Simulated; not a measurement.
# TiPbO3: response to strain, part 2 of 2

TiPbO3 is deformed so: zz strain of -2 %. What stress and forces result, by LAPW, PAW and all-electron datasets made for the crystal?

DFT PBEsol; a database cell (COD). «Crystal datasets» are all-electron PAW datasets made for this crystal. The steps go on from the part before.

### 5 Datasets made for this crystal

File input.yaml:

```yaml
crystal:
  lattice:
    - [3.8992, 0.0, 0.0]
    - [0.0, 3.8992, 0.0]
    - [0.0, 0.0, 4.066902]
  atoms:
    - { symbol: Ti, position: [0.5, 0.5, 0.5382] }
    - { symbol: Pb, position: [0.0, 0.0, 0.0] }
    - { symbol: O, position: [0.5, 0.5, 0.113] }
    - { symbol: O, position: [0.5, 0.0, 0.615] }
    - { symbol: O, position: [0.0, 0.5, 0.615] }
kpoints:
  mp_grid: { grid: [9, 9, 8] }
scf:
  occupations: { method: fermi_dirac, width: 0.03 }
hamiltonian:
  xc: pbesol
  pseudopotentials: { kind: all_electron, datasets: crystal }
output:
  forces: true
  stress: true
  eigenvalues: true
  efg: { contact_densities: true }
```

Run with:

```console
dft run input.yaml --threads 2 --pin off --max-ram 8192MiB --backend cpu --events-out ev --progress --plain --runs-dir out
```

Log:

```text
hamiltonian.pseudopotentials.datasets: crystal makes datasets for this crystal and solves the spheres of its atoms anew in each pass: cutoff 560.0 eV, the density's 2240.0 eV; for an error of 0.50 meV an atom under PBE, 2.5 meV for the cell; an energy difference from a run of another recipe may be off by several times the error for the cell, under r2SCAN by more, where some 0.1 meV an atom stays at smaller errors; O in spheres of 0.804 Å, 6 of its electrons in bands; Ti in spheres of 0.915 Å, 12 of its electrons in bands; Pb in spheres of 1.376 Å, 14 of its electrons in bands
Pb: output.efg is read without spin–orbit coupling, which moves field gradients at and beside such atoms by some per cent and up to a factor of two; PAW files take it under magnetization.noncollinear and magnetization.spin_orbit
Engine: dft
Pseudopotentials: kind: all_electron
Pseudopotential: Ti, paw, valence charge 12, recommended cutoff 560 eV (normal), Koelling and Harmon's equation, gaussian nucleus
Pseudopotential: Pb, paw, valence charge 14, recommended cutoff 560 eV (normal), Koelling and Harmon's equation, gaussian nucleus
Pseudopotential: O, paw, valence charge 6, recommended cutoff 560 eV (normal), Koelling and Harmon's equation, gaussian nucleus
Functional definition: PBEsol
  exchange = pbesol_x
  correlation = pbesol_c
Crystal: 5 atoms, lattice volume = 61.832 Å³
Basis set: ecut = 560 eV, 1847 PW (Γ), exchange–correlation on 64×64×64 points (8 copies of the dense FFT grid, shifted against one another)
Bands: 27, of which v1, the nominal top of the filled ones, is band 22 counted from 1 (21 counted from 0)
Symmetry: 8 space group operations
Space group: P4mm (ITA 99), of the structure as read, at distance tolerance 4.0e-5 Å
k-points: 75 of 648 (time reversal used)
Non-local potential: Ti, projectors of the file, l = 0: 2, l = 1: 2, l = 2: 2
Non-local potential: Pb, projectors of the file, l = 0: 1, l = 1: 1, l = 2: 2
Non-local potential: O, projectors of the file, l = 0: 1, l = 1: 1
PAW form: soft (Blöchl's): semilocal exchange-correlation on the pseudo side does not see the compensation charge
PAW one-centre angular grid: Ti, 590 points (default); XC on its mesh's 1815 points in the sphere
PAW one-centre angular grid: Pb, 590 points (default); XC on its mesh's 1809 points in the sphere
PAW one-centre angular grid: O, 110 points (default); XC on its mesh's 1873 points in the sphere
Initial density: superposition of atomic densities (neutral atoms: chi_scale 0, normalization atom)
Initial wavefunctions: pseudopotential atomic-orbital guess
Functional: x = pbesol(κ = 0.804, μ = 0.12345679012345678), c = pbesol(β = 0.046)
iter 1 solved again at ethr=5.38e-2 eV; its pass at ethr=1.00e-1 eV (dr2=2.37e1 eV) is discarded
SCF iter   1: F=—  HF=-597258.221091 eV  |F-HF|=—  |Δ(HF+E_count)|=         —  Δρ=1.99e-1  dr2=2.41e1  ethr=5.38e-2  ⟨swp⟩=2.0  Hψ=9578  notcnv=0
preconditioner: auto → Resta (q_TF=auto, 2.578 Å⁻¹)  ε∞=5.1  [insulator: Δε(μ)=3.816 eV  Ē_g=14.003 eV  σ=0.030 eV  W_gap=1.00  n_scr=18 (ndim 8)  ℏωp=28.3 eV  f_vac=0.000  D(μ)=0.00/eV (n_scr^D=0)  ε∞_Penn≈5.1]
SCF iter   2: F=—  HF=-597253.017349 eV  |F-HF|=—  |Δ(HF+E_count)|=    5.20e0  Δρ=9.12e-2  dr2=3.88e0  ethr=5.38e-2  ⟨swp⟩=4.2  Hψ=5349  notcnv=0  defer=11
SCF iter   3: F=—  HF=-597252.535636 eV  |F-HF|=—  |Δ(HF+E_count)|=   4.82e-1  Δρ=3.27e-2  dr2=6.76e-1  ethr=8.81e-3  ⟨swp⟩=3.5  Hψ=4542  notcnv=0  defer=2
SCF iter   4: F=—  HF=-597252.362419 eV  |F-HF|=—  |Δ(HF+E_count)|=   1.73e-1  Δρ=2.09e-2  dr2=2.85e-1  ethr=1.54e-3  ⟨swp⟩=3.8  Hψ=5043  notcnv=0  defer=9
iter 5 solved again at ethr=5.89e-5 eV; its pass at ethr=6.48e-4 eV (dr2=2.59e-2 eV) is discarded
SCF iter   5: F=—  HF=-597252.317850 eV  |F-HF|=—  |Δ(HF+E_count)|=   4.46e-2  Δρ=5.99e-3  dr2=2.60e-2  ethr=5.89e-5  ⟨swp⟩=4.2  Hψ=9776  notcnv=0  defer=87
SCF iter   6: F=—  HF=-597252.313350 eV  |F-HF|=—  |Δ(HF+E_count)|=   4.50e-3  Δρ=1.88e-3  dr2=2.21e-3  ethr=5.89e-5  ⟨swp⟩=4.1  Hψ=4795  notcnv=0  defer=12
SCF iter   7: F=—  HF=-597252.313123 eV  |F-HF|=—  |Δ(HF+E_count)|=   2.27e-4  Δρ=1.15e-3  dr2=8.18e-4  ethr=5.02e-6  ⟨swp⟩=3.7  Hψ=5410  notcnv=0  defer=20
SCF iter   8: F=—  HF=-597252.312979 eV  |F-HF|=—  |Δ(HF+E_count)|=   1.43e-4  Δρ=1.75e-4  dr2=1.88e-5  ethr=1.86e-6  ⟨swp⟩=3.7  Hψ=4644  notcnv=0  defer=21
SCF iter   9: F=—  HF=-597252.312983 eV  |F-HF|=—  |Δ(HF+E_count)|=   3.38e-6  Δρ=7.31e-5  dr2=3.37e-6  ethr=4.26e-8  ⟨swp⟩=4.4  Hψ=5023  notcnv=0  defer=9
SCF iter  10: F=—  HF=-597252.312982 eV  |F-HF|=—  |Δ(HF+E_count)|=   3.96e-7  Δρ=1.79e-5  dr2=3.41e-7  ethr=7.65e-9  ⟨swp⟩=3.5  Hψ=4382  notcnv=0  defer=21
SCF iter  11: F=-597252.312982 eV  HF=-597252.312982 eV  |F-HF|=4.66e-8  |Δ(HF+E_count)|=   6.65e-8  Δρ=9.59e-6  dr2=6.28e-8  ethr=7.74e-10  ⟨swp⟩=3.6  Hψ=4881  notcnv=0  defer=21
SCF 1 converged in 11 iterations: F = -597252.312980 eV  dr2 = 6.28e-8
  Residual-converged pass: ⟨swp⟩=4.4  Hψ=5605  notcnv=0  max |occ|·‖R‖ = 6.6e-6 eV (tolerance 6.7e-6 eV)  dr2=6.76e-8  dr2_onsite=2.92e-8  max |Δocc| = 8.9e-19
SCF converged after 11 iterations
Free energy (F): -597252.312980 eV
Harris-Foulkes:  -597252.312980 eV  (|F-HF|=4.66e-8)
Internal energy: -597252.312980 eV  (E = F + TS)
E sigma→0 (E₀):  -597252.312980 eV
Past the cutoff: the bands carry plane waves up to 1.75 times it, of which those up to 1.5 times it add -0.000136 eV an atom, each by itself; the spheres take 0.000162 eV an atom off the energy for waves past 1.75 times it
By the cutoff:   a pressure is off by up to 0.007 GPa (1.2 times the spheres' own share and the shells' term, over an atom's volume, and 0.004 GPa: a bound that held against runs at twice the plane waves)
Past the cutoffs: a stress includes 0.0014 GPa for waves and charges beyond them, in addition to the slope of what the spheres take
In the spheres:  the bands' charges fall short by 3.2e-7 e at most (sound up to 1e-3)
Fermi energy:    13.849437 eV
--- Per-component energies (eV) ---
  The terms above E_closure are by the made datasets' own strengths, without shells solved beside the bands.
--- Forces (eV/Å), atoms counted from 1 ---
  atom   1  Ti    -0.00000000     0.00000000     0.79197842
  atom   2  Pb    -0.00000000     0.00000000     0.03836335
  atom   3  O     -0.00000000     0.00000000    -0.94728610
  atom   4  O      0.00000000     0.00000000     0.05840279
  atom   5  O     -0.00000000     0.00000000     0.05840279
  max |Σ_I F_I| component: 1.39e-4 eV/Å
--- Stress (GPa, compression-positive) ---
        0.853966       0.000000       0.000000
        0.000000       0.853966       0.000000
        0.000000       0.000000       6.446150
  P = ⅓ Tr σ = 2.7180 GPa (27.180 kbar)
--- PAW observables at the nuclei: V_zz in 10²¹ V/m², potentials from the cell's mean, atoms counted from 1 ---
  atom   1  Ti V_zz =    -0.138975   η = 0.0000   by run symmetry: allowed
            electrostatic potential = -2529.282251 V   contact ρ = 56693.175254 e/Å³
  atom   2  Pb V_zz =    -4.944197   η = 0.0000   by run symmetry: allowed
            electrostatic potential = -17477.954924 V   contact ρ = 16500602.861527 e/Å³
  atom   3  O  V_zz =    -1.430636   η = 0.0000   by run symmetry: allowed
            electrostatic potential = -626.896163 V   contact ρ = 2146.134296 e/Å³
  atom   4  O  V_zz =    -1.233852   η = 0.4870   by run symmetry: allowed
            electrostatic potential = -626.954948 V   contact ρ = 2144.960725 e/Å³
  atom   5  O  V_zz =    -1.233852   η = 0.4870   by run symmetry: allowed
            electrostatic potential = -626.954948 V   contact ρ = 2144.960725 e/Å³
--- Band table (eV; the first three rows and the last of 75) ---
  k-point 0: bands = ["-43.3571", "-19.9102", "-19.7236", "-19.7236", "-5.1273", "-4.0427", "-3.8420", "-2.3983", "-2.3983", "-2.3671", "-2.3027", "-2.1347", "6.9426", "8.9276", "8.9276", "9.4862", "10.6540", "10.6540", "11.1509", "11.2033", "11.5914", "11.5914", "14.7926", "15.9073"]
  k-point 1: bands = ["-43.3570", "-19.9169", "-19.7233", "-19.7233", "-5.0701", "-4.0275", "-3.8239", "-2.4031", "-2.4031", "-2.3667", "-2.2977", "-2.1535", "6.6583", "8.9378", "8.9378", "9.6798", "10.5924", "10.5924", "11.0995", "11.1234", "11.6255", "11.6255", "14.7926", "16.0467"]
  k-point 2: bands = ["-43.3567", "-19.9331", "-19.7227", "-19.7227", "-4.9273", "-3.9893", "-3.7817", "-2.4144", "-2.4144", "-2.3657", "-2.2859", "-2.2004", "6.1417", "8.9542", "8.9542", "9.5202", "10.4786", "10.4786", "11.0586", "11.4615", "11.6904", "11.6904", "14.7924", "16.3867"]
  k-point 74: bands = ["-43.3532", "-19.9480", "-19.7882", "-19.7882", "-3.9776", "-3.9558", "-3.7575", "-2.3298", "-2.3282", "-2.1079", "-1.9538", "-1.9428", "5.9698", "7.5257", "7.6015", "8.0323", "8.8036", "8.8345", "9.0442", "12.2209", "12.2421", "12.3755", "16.6099", "16.6406"]
```

Wall time 54 s (2 threads of Arm Neoverse V1, shared host); peak memory 1.3 GiB.

Read from it: pressure 2.72 GPa; gap on the k mesh 1.87 eV; largest force 0.947 eV/Å; Vzz Ti1 -0.14 (η = 0.00), Pb2 -4.94 (η = 0.00), O3 -1.43 (η = 0.00), O4 -1.23 (η = 0.49) (10²¹ V/m²).

### 6 Side by side

Stress (GPa, compression positive):

| method | xx | yy | zz | yz | xz | xy |
| --- | --- | --- | --- | --- | --- | --- |
| LAPW | 0.85 | 0.85 | 6.44 | 0.00 | 0.00 | 0.00 |
| PAW | 0.84 | 0.84 | 6.51 | 0.00 | 0.00 | 0.00 |
| crystal datasets | 0.85 | 0.85 | 6.45 | 0.00 | 0.00 | 0.00 |

Forces (eV/Å):

| atom | LAPW x | LAPW y | LAPW z | PAW x | PAW y | PAW z | crystal datasets x | crystal datasets y | crystal datasets z |
| --- | --- | --- | --- | --- | --- | --- | --- | --- | --- |
| Ti1 | 0.000 | 0.000 | 0.791 | 0.000 | 0.000 | 0.808 | 0.000 | 0.000 | 0.792 |
| Pb2 | 0.000 | 0.000 | 0.038 | 0.000 | 0.000 | 0.037 | 0.000 | 0.000 | 0.038 |
| O3 | 0.000 | 0.000 | -0.947 | 0.000 | 0.000 | -0.962 | 0.000 | 0.000 | -0.947 |
| O4 | 0.000 | 0.000 | 0.059 | 0.000 | 0.000 | 0.059 | 0.000 | 0.000 | 0.058 |
| O5 | 0.000 | 0.000 | 0.059 | 0.000 | 0.000 | 0.059 | 0.000 | 0.000 | 0.058 |

| method | pressure (GPa) | gap on the k mesh (eV) | largest force (eV/Å) | Vzz Ti1 (10²¹ V/m²) | Vzz Pb2 (10²¹ V/m²) | Vzz O3 (10²¹ V/m²) | SCF cycles, all passes |
| --- | --- | --- | --- | --- | --- | --- | --- |
| LAPW | 2.72 | 1.87 | 0.947 | – | – | – | 11 |
| PAW | 2.73 | 1.87 | 0.962 | 0.13 | -4.95 | -1.40 | 6 |
| crystal datasets | 2.72 | 1.87 | 0.947 | -0.14 | -4.94 | -1.43 | 11 |

### 7 Results

The summary covers parts 1 to 2.

| quantity | value |
| --- | --- |
| pressure | LAPW 2.72, PAW 2.73, crystal datasets 2.72 GPa |
| largest shear or deviatoric stress (LAPW) | 3.73 GPa |

What this shows: The largest part of the stress beyond the pressure is 3.73 GPa in size, in the zz component; the atoms are carried along and not relaxed. No run of the undeformed cell stands beside it, so the pressure holds what the given cell had before the change. PAW: stress within 0.06 GPa of LAPW, forces within 17 meV/Å. Crystal datasets: stress within 0.01 GPa of LAPW, forces within 1 meV/Å. Spin-orbit coupling is left out, though the cell holds Pb; in elements this heavy it can shift bands and gaps by tenths of an eV.

The gaps are Kohn-Sham values of a semilocal functional, not quasiparticle or optical gaps. Such gaps usually fall short of the measured ones; spin-orbit coupling, left out here, narrows gaps with Pb, so the two errors partly cancel.
